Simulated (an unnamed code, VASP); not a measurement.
**Al36SiN35 (Si_N) in two plane-wave programs**

Wanted: the spread between two codes on one cell, functional and k mesh. The cell is taken from a series of runs on this material, whose earlier steps may have relaxed, scaled, displaced or heated it; both programs get it as it stands.

Main program and level: unnamed code; plane waves, with VASP 6.6.1 beside it; r2SCAN.

## Step 1: Starting point

The cell holds 72 atoms: 36 Al, 35 N and 1 Si. Cell: a = 9.320 Å, b = 9.320 Å, c = 9.956 Å, α = 90.0°, β = 90.0°, γ = 120.0°. It derives from AlN (AlN (P6_3mc)). Nearest the centre at fractional (0.556, 0.444, 0.440): Si72 at 0.03 Å, Al14 at 2.15 Å, Al18 at 2.16 Å, Al30 at 2.16 Å, Al17 at 2.25 Å, Al19 at 2.92 Å, N37 at 3.17 Å, N49 at 3.17 Å. The cell carries charge −1.

Coordinates:

```
Al N Si
1.0
     9.31957    0.00000    0.00000
    -4.65978    8.07098    0.00000
     0.00000    0.00000    9.95648
Al N Si
36 35 1
Direct
  0.22599 0.11307 0.25057
  0.11423 0.22420 0.49937
  0.21830 0.10913 0.75344
  0.11069 0.22250 0.00305
  0.22606 0.44715 0.25056
  0.11194 0.55695 0.50119
  0.21826 0.44334 0.75346
  0.11159 0.55616 0.00305
  0.22280 0.77852 0.25110
  0.11198 0.88934 0.50123
  0.22281 0.77850 0.75212
  0.11161 0.88974 0.00302
  0.55419 0.11291 0.25052
  0.43002 0.19276 0.51266
  0.55802 0.10907 0.75346
  0.44346 0.21984 0.98908
  0.55628 0.44505 0.21428
  0.42983 0.57146 0.51265
  0.55615 0.44514 0.73335
  0.44346 0.55791 0.98912
  0.55421 0.77535 0.25052
  0.44435 0.88933 0.50119
  0.55794 0.78300 0.75345
  0.44518 0.88975 0.00305
  0.88955 0.11179 0.25364
  0.77721 0.22412 0.49929
  0.88951 0.11180 0.75006
  0.77890 0.22243 0.00310
  0.88842 0.44711 0.25049
  0.80852 0.57132 0.51260
  0.89223 0.44331 0.75346
  0.78151 0.55790 0.98910
  0.88827 0.77535 0.25055
  0.77711 0.88708 0.49936
  0.89220 0.78303 0.75344
  0.77883 0.89066 0.00305
  0.21562 0.10375 0.44104
  0.11223 0.22300 0.19330
  0.21773 0.10994 0.94114
  0.11179 0.22277 0.69085
  0.21546 0.44669 0.44108
  0.11214 0.55649 0.19196
  0.21769 0.44253 0.94121
  0.11227 0.55695 0.69171
  0.22257 0.77872 0.44254
  0.11205 0.88928 0.19189
  0.22263 0.77868 0.94222
  0.11227 0.88907 0.69172
  0.55453 0.10345 0.44106
  0.44120 0.21471 0.17635
  0.55887 0.10996 0.94118
  0.43942 0.21122 0.70239
  0.44141 0.56005 0.17647
  0.55595 0.44542 0.93461
  0.43948 0.56176 0.70231
  0.55463 0.78584 0.44102
  0.44483 0.88923 0.19196
  0.55877 0.78363 0.94118
  0.44435 0.88900 0.69171
  0.88936 0.11194 0.44299
  0.77840 0.22289 0.19338
  0.88934 0.11199 0.94179
  0.77862 0.22272 0.69076
  0.89785 0.44677 0.44100
  0.78661 0.56010 0.17637
  0.89137 0.44248 0.94118
  0.79010 0.56192 0.70234
  0.89758 0.78571 0.44100
  0.77836 0.88912 0.19327
  0.89138 0.78360 0.94114
  0.77851 0.88949 0.69085
  0.55593 0.44531 0.43749
```

## Step 2: VASP: single point, r2SCAN

A single point takes one fixed geometry, so differences don't come from the geometry; what else differs is listed under the comparison.

Lines of VASP's logs that name or quote its potential files are left out.

INCAR reads:

```
SYSTEM = Al36SiN35
PREC = Accurate
ENCUT = 580
EDIFF = 1E-06
NELM = 120
ISMEAR = -1
SIGMA = 0.01
LREAL = Auto
ALGO = Normal
METAGGA = R2SCAN
LASPH = .TRUE.
NELECT = 288
NBANDS = 200
LORBIT = 11
LWAVE = .FALSE.
LCHARG = .FALSE.
ISIF = 2
ISYM = 0
GGA_COMPAT = .FALSE.
EFERMI = MIDGAP
LMIXTAU = .TRUE.
KPAR = 4
```

POSCAR reads:

```
Al36SiN35
1.0
    9.3195655359      0.0000000860      0.0000000000
   -4.6597828424      8.0709804634      0.0000000000
    0.0000000000      0.0000000000      9.9564777190
Al N Si
36 35 1
Direct
    0.2259877959      0.1130686637      0.2505703077
    0.1142296530      0.2241951103      0.4993702099
    0.2183003908      0.1091254055      0.7534369276
    0.1106855956      0.2224987247      0.0030534389
    0.2260643900      0.4471507923      0.2505557417
    0.1119417090      0.5569540347      0.5011939126
    0.2182603546      0.4433353613      0.7534612747
    0.1115945587      0.5561599506      0.0030509319
    0.2227954949      0.7785194362      0.2511013025
    0.1119766624      0.8893374474      0.5012266769
    0.2228070801      0.7784964362      0.7521231233
    0.1116061879      0.8897395527      0.0030193046
    0.5541912623      0.1129146175      0.2505231218
    0.4300180727      0.1927634818      0.5126550581
    0.5580220640      0.1090674165      0.7534626090
    0.4434563671      0.2198357091      0.9890807654
    0.5562775992      0.4450492585      0.2142808040
    0.4298327602      0.5714649458      0.5126542393
    0.5561524219      0.4451412018      0.7333499524
    0.4434580581      0.5579057216      0.9891249069
    0.5542128397      0.7753460471      0.2505233891
    0.4443527935      0.8893295670      0.5011894858
    0.5579425984      0.7830003069      0.7534537502
    0.4451759119      0.8897509890      0.0030492503
    0.8895462502      0.1117854341      0.2536377722
    0.7772082176      0.2241170030      0.4992876121
    0.8895096507      0.1118037921      0.7500610439
    0.7789020458      0.2224283278      0.0031005063
    0.8884214775      0.4471086042      0.2504946532
    0.8085242808      0.5713168193      0.5126011998
    0.8922252872      0.4433096592      0.7534641681
    0.7815119634      0.5578962341      0.9891028321
    0.8882714824      0.7753471994      0.2505460455
    0.7771133724      0.8870766474      0.4993597986
    0.8921967531      0.7830255774      0.7534433228
    0.7788331816      0.8906624210      0.0030462558
    0.2156178031      0.1037469870      0.4410380573
    0.1122300836      0.2229993660      0.1932951387
    0.2177292733      0.1099434794      0.9411390061
    0.1117918915      0.2227696240      0.6908454605
    0.2154589847      0.4466920160      0.4410782635
    0.1121396922      0.5564941590      0.1919603260
    0.2176919305      0.4425339770      0.9412088796
    0.1122722329      0.5569541849      0.6917134075
    0.2225687280      0.7787181066      0.4425423606
    0.1120466816      0.8892837177      0.1918864951
    0.2226345681      0.7786779647      0.9422194910
    0.1122667604      0.8890722719      0.6917225520
    0.5545267286      0.1034473103      0.4410587303
    0.4411983797      0.2147097536      0.1763546390
    0.5588702706      0.1099616816      0.9411794724
    0.4394185964      0.2112187932      0.7023853718
    0.4414112958      0.5600547257      0.1764694842
    0.5559501319      0.4454175941      0.9346081683
    0.4394751760      0.5617620902      0.7023054815
    0.5546323011      0.7858441602      0.4410240087
    0.4448254850      0.8892286752      0.1919567844
    0.5587728858      0.7836326593      0.9411831858
    0.4443525969      0.8890031874      0.6917059444
    0.8893586823      0.1119441876      0.4429895381
    0.7783973396      0.2228926832      0.1933786042
    0.8893366814      0.1119860025      0.9417930247
    0.7786231553      0.2227248165      0.6907609700
    0.8978528329      0.4467742216      0.4410015340
    0.7866111591      0.5600982373      0.1763736843
    0.8913691008      0.4424820279      0.9411836317
    0.7900964667      0.5619223313      0.7023409380
    0.8975758253      0.7857124936      0.4410021944
    0.7783550535      0.8891222071      0.1932742801
    0.8913781505      0.7835985328      0.9411409625
    0.7785064285      0.8894949684      0.6908459007
    0.5559301622      0.4453118350      0.4374945491
```

KPOINTS reads:

```
Points of the shifted mesh
8
Reciprocal
 0.2500000000  0.2500000000  0.2500000000 1
 0.2500000000  0.2500000000  0.7500000000 1
 0.2500000000  0.7500000000  0.2500000000 1
 0.2500000000  0.7500000000  0.7500000000 1
 0.7500000000  0.2500000000  0.2500000000 1
 0.7500000000  0.2500000000  0.7500000000 1
 0.7500000000  0.7500000000  0.2500000000 1
 0.7500000000  0.7500000000  0.7500000000 1
```

PAW data sets: Al, N and Si (PBE family, release 64).

Started as:

```console
> mpirun -np 8 vasp_std
```

Numbers of over 12 decimals in the logs are rounded to 6 here.

The program printed:

```text
[banner, memory and clock lines left out]
running    8 mpi-ranks, on    1 nodes
[...]
|                                                                             |
|           W    W    AA    RRRRR   N    N  II  N    N   GGGG   !!!           |
|           W    W   A  A   R    R  NN   N  II  NN   N  G    G  !!!           |
|           W    W  A    A  R    R  N N  N  II  N N  N  G       !!!           |
|           W WW W  AAAAAA  RRRRR   N  N N  II  N  N N  G  GGG   !            |
|           WW  WW  A    A  R   R   N   NN  II  N   NN  G    G                |
|           W    W  A    A  R    R  N    N  II  N    N   GGGG   !!!           |
|                                                                             |
|     For optimal performance we recommend to set                             |
|       NCORE = 2 up to number-of-cores-per-socket                            |
|     NCORE specifies how many cores store one orbital (NPAR=cpu/NCORE).      |
|     This setting can greatly improve the performance of VASP for DFT.       |
[...]
DAV:   5    -0.828934443083E+03   -0.42148E-01   -0.42104E-01  3928   0.150E+00BRMIX: very serious problems
 the old and the new charge density differ
 old charge density:   287.00000 new  288.00000
BRMIX: very serious problems
 the old and the new charge density differ
 old charge density:   287.00000 new  288.00000
BRMIX: very serious problems
 the old and the new charge density differ
 old charge density:   287.00000 new  288.00000
BRMIX: very serious problems
 the old and the new charge density differ
 old charge density:   287.00000 new  288.00000
    0.538E+01
DAV:   6    -0.700603869812E+03    0.12833E+03   -0.28933E+02  3720   0.328E+01    0.246E+01
DAV:   7    -0.674645410991E+03    0.25958E+02   -0.14140E+01  3632   0.101E+01    0.137E+01
DAV:   8    -0.700018196199E+03   -0.25373E+02   -0.10010E+01  3584   0.956E+00    0.764E+00
DAV:   9    -0.666493883798E+03    0.33524E+02   -0.90636E+00  3328   0.826E+00    0.203E+00
[...]
DAV:  23    -0.673919008602E+03   -0.13166E-05   -0.23610E-06  2656   0.492E-03    0.112E-02
DAV:  24    -0.673919011423E+03   -0.28210E-05   -0.94978E-07  1920   0.288E-03    0.704E-03
DAV:  25    -0.673919011778E+03   -0.35518E-06   -0.48437E-07  1872   0.222E-03
   1 F= -.67391901E+03 E0= -.67391901E+03  d E =0.000000E+00
```

Parts of OUTCAR (step 2):

```text
 POSITION                                       TOTAL-FORCE (eV/Angst)
 -----------------------------------------------------------------------------------
      1.57923      0.91257      2.49480         0.020102     -0.029728     -0.036400
      0.01987      1.80947      4.97197        -0.046819      0.024119     -0.027539
      1.52596      0.88075      7.50158         0.028942     -0.020602     -0.010872
     -0.00525      1.79578      0.03040        -0.031852      0.007677     -0.018324
      0.02320      3.60895      2.49465         0.013314     -0.016738     -0.026501
     -1.55204      4.49517      4.99013        -0.026870      0.019838     -0.010125
     -0.03175      3.57815      7.50182         0.031299     -0.006159     -0.013807
     -1.55157      4.48876      0.03038        -0.029040      0.011192     -0.009888
     -1.55137      6.28342      2.50008         0.034000     -0.018118     -0.021576
     -3.10055      7.17783      4.99045        -0.058643      0.033985     -0.037110
     -1.55116      6.28323      7.48850         0.028577     -0.015402     -0.020133
     -3.10587      7.18107      0.03006        -0.030764      0.016101     -0.014561
      4.63866      0.91133      2.49433         0.029988     -0.020877     -0.024255
      3.10935      1.55579      5.10424        -0.043673      0.046798     -0.038944
[...]
-----------------------------------------------------------------------------------
    total drift:                               -0.000657      0.004219      0.117274

  FREE ENERGIE OF THE ION-ELECTRON SYSTEM (eV)
  ---------------------------------------------------
  free  energy   TOTEN  =      -673.9190117783 eV

  energy  without entropy=     -673.9190117783  energy(sigma->0) =     -673.91901178
```

The run ends at a pressure of 7.49 GPa, with forces up to 0.12 eV/Å.

## Step 3: unnamed code: single point, r2SCAN

The unnamed code runs on its PAW soft_1 files.

The same cell, functional, mesh and smearing now go to the unnamed code.

input.yaml reads:

```yaml
crystal:
  checkpoint: "../qm1.relax.run"
  host: checkpoint
total_charge: -1
basis:
  ecutwfc: 500
  xc_grid: 2
hamiltonian:
  xc: r2scan
  pseudopotentials: { kind: paw, paw: { folder: soft_1 } }
kpoints:
  mp_grid: { grid: [2, 2, 2], shift: [0.5, 0.5, 0.5] }
scf:
  occupations: { method: fermi_dirac, width: 0.01 }
  max_iter: 60
output:
  forces: true
  eigenvalues: true
  charged_corrections:
    epsilon: [4.49, 4.49, 4.72]
    static_epsilon: [8.15, 8.15, 9.65]
    defect_position: [0.555556, 0.444444, 0.440398]
  eigenstates: { localisation: true }
  populations: true
  band_densities: [{ bands: [v1, v1] }, { bands: [c1, c1] }]
  write_density: true
  write_potential: true
  volumetric_format: npy
checkpoint:
  read: "../qm1.relax.run"
  write: "../qm1.point.run"
  compress: false
  write_wavefunctions: false
  write_every: 100000
```

Started as:

```console
> dft run input.yaml --threads 4 --pin off --max-ram 7536MiB --backend cpu --events-out ev --progress --plain --runs-dir out
```

The program printed:

```text
crystal.checkpoint: the structure is that of <dir>, a `relax` run, at its step 7: its result, under r2scan at a charge of -1 e; 72 atoms read, 0 with a starting moment; crystal.structure_sha256 for this input is
Engine: dft, aarch64-unknown-linux-gnu
Pseudopotentials: kind: paw
Pseudopotential: Al, paw, valence charge 3, recommended cutoff 500 eV (meta_gga), soft_1/Al.paw
Pseudopotential: N, paw, valence charge 5, recommended cutoff 500 eV (meta_gga), soft_1/N.paw
Pseudopotential: Si, paw, valence charge 4, recommended cutoff 500 eV (meta_gga), soft_1/Si.paw
Functional definition: r2SCAN
  parameter k0 = 0.174
  parameter k1 = 0.065
  parameter a1 = 4.9479
  exchange = r2scan_x(k0 = k0, k1 = k1, a1 = a1)
  correlation = r2scan_c
Crystal: 72 atoms, lattice volume = 748.907 Å³
Basis set: ecut = 500 eV, 18913 PW (Γ), exchange–correlation on 144×144×150 points (8 copies of the dense FFT grid, shifted against one another)
Bands: 216, of which v1, the nominal top of the filled ones, is band 144 counted from 1 (143 counted from 0)
Symmetry: 1 space group operations
Space group: P1 (ITA 1), of the structure as read, at distance tolerance 9.1e-5 Å
k-points: 4 of 8 (time reversal used)
Non-local potential: Al, projectors of the file, l = 0: 2, l = 1: 2, l = 2: 1
Non-local potential: N, projectors of the file, l = 0: 2, l = 1: 2, l = 2: 1
Non-local potential: Si, projectors of the file, l = 0: 2, l = 1: 2, l = 2: 1
PAW form: soft (Blöchl's): semilocal exchange-correlation on the pseudo side does not see the compensation charge
PAW frozen core: Al, regenerated for the run's functional (the file was generated under x = pbe(κ = 0.804, μ = 0.219515), c = pbe(β = 0.066725))
PAW frozen core: N, regenerated for the run's functional (the file was generated under x = pbe(κ = 0.804, μ = 0.219515), c = pbe(β = 0.066725))
PAW frozen core: Si, regenerated for the run's functional (the file was generated under x = pbe(κ = 0.804, μ = 0.219515), c = pbe(β = 0.066725))
PAW one-centre angular grid: Al, 302 points (default); XC on 160 Gauss nodes
PAW one-centre angular grid: N, 302 points (default); XC on 160 Gauss nodes
PAW one-centre angular grid: Si, 302 points (default); XC on 160 Gauss nodes
Initial density: read from a saved state, or passed on in memory by an earlier SCF of this step, an earlier step, the calling program or the single point that the run made first
Stability of the state it starts from, as read at its close in the unpolarized treatment: not read negative (Ritz values of 1 − χ₀K, real part plus size of imaginary part, from 0.96 to 1.6, by its mixing steps under no symmetry)
Initial wavefunctions: pseudopotential atomic-orbital guess — the wavefunctions supplied were not used: k-point sampling differs
Functional: x = r2scan, c = r2scan; τ floored in thin density (d = 2e-4 eV/Å³)
iter 1 solved again at ethr=5.56e-6 eV; its pass at ethr=3.10e-3 eV (dr2=1.60e-2 eV) is discarded
SCF iter   1: F=—  HF=-33660.922292 eV  |F-HF|=—  |Δ(HF+E_count)|=         —  Δρ=1.70e-3  dr2=1.40e-2  dr2_τ=1.10e-3  ethr=5.56e-6  ⟨swp⟩=9.2  Hψ=6296  notcnv=0
preconditioner: auto → Resta (q_TF=auto, 2.327 Å⁻¹)  ε∞=3.7  [insulator: Δε(μ)=3.194 eV  Ē_g=14.070 eV  σ=0.010 eV  W_gap=1.00  n_scr=156 (ndim 8)  ℏωp=23.0 eV  f_vac=0.000  D(μ)=0.00/eV (n_scr^D=0)  ε∞_Penn≈3.7]
SCF iter   2: F=—  HF=-33660.921603 eV  |F-HF|=—  |Δ(HF+E_count)|=   6.89e-4  Δρ=8.30e-4  dr2=2.28e-3  dr2_τ=2.52e-4  ethr=4.87e-6  ⟨swp⟩=2.2  Hψ=1529  notcnv=0  defer=65
SCF iter   3: F=—  HF=-33660.922325 eV  |F-HF|=—  |Δ(HF+E_count)|=   7.22e-4  Δρ=3.12e-4  dr2=4.23e-4  dr2_τ=3.03e-5  ethr=7.92e-7  ⟨swp⟩=2.0  Hψ=804  notcnv=0  defer=65
SCF iter   4: F=—  HF=-33660.922493 eV  |F-HF|=—  |Δ(HF+E_count)|=   1.68e-4  Δρ=3.87e-5  dr2=8.77e-6  dr2_τ=6.94e-7  ethr=1.47e-7  ⟨swp⟩=2.0  Hψ=1235  notcnv=0  defer=65
SCF iter   5: F=—  HF=-33660.922019 eV  |F-HF|=—  |Δ(HF+E_count)|=   4.74e-4  Δρ=1.78e-5  dr2=2.14e-6  dr2_τ=3.51e-7  ethr=3.04e-9  ⟨swp⟩=2.0  Hψ=1368  notcnv=0  defer=65
SCF iter   6: F=-33660.922019 eV  HF=-33660.922019 eV  |F-HF|=9.21e-9  |Δ(HF+E_count)|=   3.36e-7  Δρ=3.09e-6  dr2=5.02e-8  dr2_τ=5.27e-9  ethr=3.47e-11  ⟨swp⟩=11.8  Hψ=5703  notcnv=0
SCF 1 converged in 6 iterations: F = -33660.922019 eV  dr2 = 5.02e-8
  greatest PAW one-centre occupation: 0.801 electrons in one spin orbital (limit 2), on the N atom at site 10 (counted from 0), in its partial waves of l = 0
SCF converged after 6 iterations
Free energy (F): -33660.922019 eV
Harris-Foulkes:  -33660.922019 eV  (|F-HF|=9.21e-9)
Internal energy: -33660.922019 eV  (E = F + TS)
E sigma→0 (E₀):  -33660.922019 eV
Fermi energy:    10.887284 eV
--- Per-component energies (eV) ---
  E_band       = 462.486289
  E_kinetic    = 5634.907696
  E_local      = -7488.454994  (includes V_loc(G=0)·N_el)
  E_nonlocal   = 1569.947318
  E_hartree    = 2815.645888
[...]
k-point 1: bands = [... 140 lower, 6.6921, 8.8227, 8.9256, 9.1131, 12.7238, 12.8252, 13.0258, 13.0798, ... 68 higher]
  k-point 2: bands = [... 140 lower, 6.7107, 8.8081, 9.0948, 9.2872, 12.4964, 12.7232, 12.8642, 12.9224, ... 68 higher]
  k-point 3: bands = [... 140 lower, 6.7045, 8.8085, 9.0925, 9.2891, 12.4815, 12.7377, 12.8598, 12.9340, ... 68 higher]
--- Löwdin populations: 72 sites ---
  site symbol       q [e]
     0     Al      1.8578
     1     Al      1.8502
     2      N      6.0778
     3      N      6.0717
     4     Al      1.8712
     5     Al      1.8664
     6      N      6.0844
     7      N      6.0720
     8     Al      1.8577
     9     Al      1.8863
    10      N      6.0777
    11      N      6.0751
    12     Al      1.8713
    13     Al      1.8664
    14      N      6.0844
    15      N      6.0776
    16     Al      1.8721
    17     Al      1.8862
    18      N      6.0706
    19      N      6.0750
    20     Al      1.8645
    21     Al      1.8664
    22      N      6.0716
    23      N      6.0777
[...]
64     Al      1.8577
    65     Al      1.8503
    66      N      6.0778
    67      N      6.0718
    68     Al      1.8713
    69     Al      1.8664
    70      N      6.0844
    71      N      6.0720
  spilling = 0.008595 (of n_electrons = 288.000000)
--- Band densities, each state counted as filled ---
  window                                       electrons  max residual (eV)  cut levels
  bands: [v1, v1]                               2.000000             2.7e-9           0
  bands: [c1, c1]                               2.000000             8.5e-5           0
```

Wall time 88 s (4 threads of Arm Neoverse V1, shared host); peak memory 3.9 GiB.

The column dr2 measures how far the density is from self-consistency, as an energy; F and HF (Harris–Foulkes) agree once it is small.

## Step 4: Differences

Known differences besides the potentials themselves: VASP keeps PBE cores, the unnamed code makes them for the functional; the cutoff is 500 eV in the unnamed code and 580 eV in VASP (PREC = Accurate, projectors in real space). Total energies have different zeros and are not compared.

Compared:

```
              quantity  unnamed  VASP  difference
gap on the k mesh (eV)   3.192  3.210      -0.017
```

Forces on 8 of the 72 atoms, those with the largest forces and the largest differences (eV/Å; atoms numbered as in POSCAR):

```csv
atom,"unnamed code x, y, z","VASP x, y, z"
Al10,"-0.065, 0.037, -0.051","-0.059, 0.034, -0.037"
Al14,"-0.042, 0.033, -0.029","-0.044, 0.047, -0.039"
Al18,"-0.011, 0.008, -0.030","0.004, 0.002, -0.041"
Al30,"-0.048, 0.015, -0.029","-0.062, 0.008, -0.037"
N37,"0.065, -0.093, 0.038","0.068, -0.087, 0.034"
N55,"-0.058, 0.038, 0.046","-0.058, 0.038, 0.034"
N68,"0.112, -0.010, 0.041","0.109, -0.017, 0.036"
Si72,"0.034, -0.017, 0.055","0.035, -0.018, 0.059"
```

The forces differ by 4.7 meV/Å r.m.s., which is 15.8 % of the r.m.s. force of 0.030 eV/Å (both taken over all components). A gap on the mesh is an upper bound, since the band edges may lie between its points. The cell carries a charge of -1 e against a uniform background, so its pressure also hangs on how the neutralising background is counted, and in a defect's cell a gap may be the spacing between its levels.

## Step 5: Summary of results

```
difference in gap on the k mesh (single point, r2SCAN) : -0.017 eV
```

**Reading.** The difference in gap on the k mesh is -0.017 eV (single point, r2SCAN), within the 0.08 eV picked in this series as the mark of a large difference. Such differences can come from data sets, numerical settings and the points named under the comparisons, not from the functional's error against experiment.

[Lines on the potential files, build, host, timing and source positions are cut from VASP's logs without a mark.]

[Logs are printed without paths, hosts, clocks, repeated set-up lines and the standing remarks that a program may print on its own settings, such as how far it seeks lower states.]

[Hosts, paths, dates, database ids (printed as entryN), source tags and the programs' standing remarks are cut or masked in the printed files.]

[VASP runs that did not converge can be left out without a line of their own.]
